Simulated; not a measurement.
Theory: DFT PBE, scalar-relativistic, plane waves, PAW.

Settings: cutoff 420 eV, Γ-centred mesh 9×9×10 on the computed 2-atom cell, Gaussian smearing of 0.10 eV; no spin polarisation.

Structure with the computed forces (eV/Å) in the last three columns:

```xyz
2
Lattice="0.0000 3.5435 3.5435 3.5435 0.0000 3.5435 3.6117 3.6117 -0.0682" Properties=species:S:1:pos:R:3:forces:R:3 pbc="T T T" pressure_GPa=-0.79
K     0.1543    0.1543   -0.1543   -0.2750   -0.2750    0.2750
Ge    3.4232    3.4232    3.6637    0.2750    0.2750   -0.2750
```

Stress tensor (GPa, compression positive):

```
-0.79 -0.24  0.25
-0.24 -0.79  0.25
 0.25  0.25 -0.79
```

Timing: the PBE single point behind this (2 atoms in its input) took 16 s (wall time) on one thread (processor not recorded). The program was a development build.
